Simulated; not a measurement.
## RbH: strain energy, fitted

RbH, Fm-3m, a = 6.044 Å. The program: PBE, PAW, 420 eV, Γ-centred 6×6×4 mesh on 4 atoms, Gaussian smearing 0.02 eV; no spin polarisation. Series: biaxial strain in the a-b plane, c and atoms relaxed; x is the strain in per cent. The axes a, b, c are those of the computed cell (4.274, 4.274, 6.044 Å), along [1 1 0], [-1 1 0], [0 0 1] of the cell named above. y is the free energy over the unstrained cell, V0 = 27.604 Å³/atom.

```
x (%) y (meV/atom)
 -4.5         11.68
 -3.0          5.02
 -1.5          1.26
  0.0          0.00
  1.5             ?
  3.0          3.51
  4.5          7.69
```

Q: Fit y = c2 x² + c3 x³ to the other rows, turn c2 into a modulus, and predict the missing energy.

A: Least squares on the rows shown. y = 0.4778 x² − 0.02240 x³. In eV per unit strain² c2 is 4.778; M is the biaxial modulus (E = M V0 ε²): 4.778 × 160.2 / (27.604) = 28 GPa. The unstrained cell keeps some stress along the strain, worth a slope of -0.12 meV/atom per %, which the form leaves out. At x = 1.5 the fit asked for gives 1.00 meV/atom. The run gave 0.85 meV/atom, so the fit is 0.15 meV/atom too high, within twice the rms miss on the fitted rows (0.11 meV/atom).

Timing: 14 of the runs behind this (inputs of 4 atoms) took 2.1 to 12 s of wall time each (median 7.4 s), on one thread (processor not recorded). Among them: PBE single point, 2.1 s; PBE cell relaxation (6 runs), 10 to 12 s each. This isn't a like-for-like benchmark. The program was a development build.
